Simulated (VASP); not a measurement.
A calculation with VASP 6.6.1 of LaCuSb2 (native input, structure from a POSCAR):

INCAR

```
SYSTEM = LaCuSb2
  ALGO = Normal
  EDIFF = 1E-6
  ENCUT = 520
  ISIF = 2
  ISMEAR = 0
  LASPH = .True.
  LCHARG = .True.
  LELF = .True.
  LREAL = .False.
  LVHAR = .True.
  LWAVE = .False.
  NBANDS = 48
  NELM = 80
  PREC = Accurate
  SIGMA = 0.02
```

The input KPOINTS:

```
k-points
0
Gamma
  6 6 3
  0 0 0
```

POSCAR

```
LaCuSb2
1.0
    4.3965481000      0.0000000000      0.0000000000
    0.0000000000      4.3965481000      0.0000000000
    0.0000000000      0.0000000000     10.3794863900
La Sb Cu
2 4 2
Direct
    0.5000000000      0.0000000000      0.2492857300
    0.0000000000      0.5000000000      0.7507142700
    0.5000000000      0.0000000000      0.6433569800
    0.0000000000      0.5000000000      0.3566430200
    0.0000000000      0.0000000000      0.0000000000
    0.5000000000      0.5000000000      0.0000000000
    0.0000000000      0.0000000000      0.5000000000
    0.5000000000      0.5000000000      0.5000000000
```

Potentials or basis: VASP PAW LDA potentials, release 64 (La, Sb, Cu_pv).

Run with:

```sh
$ cat potpaw_LDA.64/La/POTCAR potpaw_LDA.64/Sb/POTCAR potpaw_LDA.64/Cu_pv/POTCAR > POTCAR
$ mpirun -np 1 vasp_std > vasp.out
```

The cell is a database's computed one.

Problem. Write the same calculation in another form: ASE script, structure by space group and Wyckoff sites.

Solution. As run:

run.py

```python
from ase.calculators.vasp import Vasp
from ase.dft.bandgap import bandgap
from ase.spacegroup import crystal

atoms = crystal(
    ['La', 'Sb', 'Sb', 'Cu'],
    basis=[[0.5, 0.0, 0.24928573], [0.5, 0.0, 0.64335698], [0.0, 0.0, 0.0], [0.0, 0.0, 0.5]],
    spacegroup=129,
    setting=1,
    cellpar=[4.3965481, 4.3965481, 10.37948639, 90.0, 90.0, 90.0],
    primitive_cell=True,
)
calc = Vasp(
    directory='calc',
    xc='lda',
    pp='LDA',
    setups='materialsproject',
    prec='Accurate',
    encut=520,
    ediff=1e-06,
    ismear=0,
    sigma=0.02,
    lreal=False,
    lasph=True,
    nelm=80,
    algo='Normal',
    isif=2,
    lwave=False,
    lcharg=False,
    kpts=[6, 6, 3],
    gamma=True,
)
atoms.calc = calc

print('energy (eV):', atoms.get_potential_energy())
print('free energy (eV):', atoms.get_potential_energy(force_consistent=True))
print('forces (eV/A):')
print(atoms.get_forces())
print('stress (eV/A^3, Voigt):', atoms.get_stress())
print('Fermi level (eV):', calc.get_fermi_level())
gap, top, bottom = bandgap(calc)
print('band gap (eV):', gap, 'from (spin, k, band)', top, 'to', bottom)
```

Potentials or basis: VASP PAW LDA potentials, release 64 (La, Sb, Cu_pv).

The run is started by

```bash
$ python run.py
```

Both were run:

|  | native input, structure from a POSCAR | ASE script, structure by space group and Wyckoff sites |
| --- | --- | --- |
| Pressure | -4.9 GPa | -4.9 GPa |
| Largest force | 0.401 eV/Å | 0.401 eV/Å |
| Band gap on the k mesh | none (metal or under the smearing width) | none (metal or under the smearing width) |

Keys that steer only the numerical path or the files written may differ.

Timing: of two timed runs behind this (LDA single point; inputs of 8 atoms), the shorter took 4.9 min of wall time and the longer 5.1 min, on one MPI rank of Intel Xeon Platinum 8259CL (Skylake/Cascade Lake). The hosts were shared with other jobs, which can slow a run.
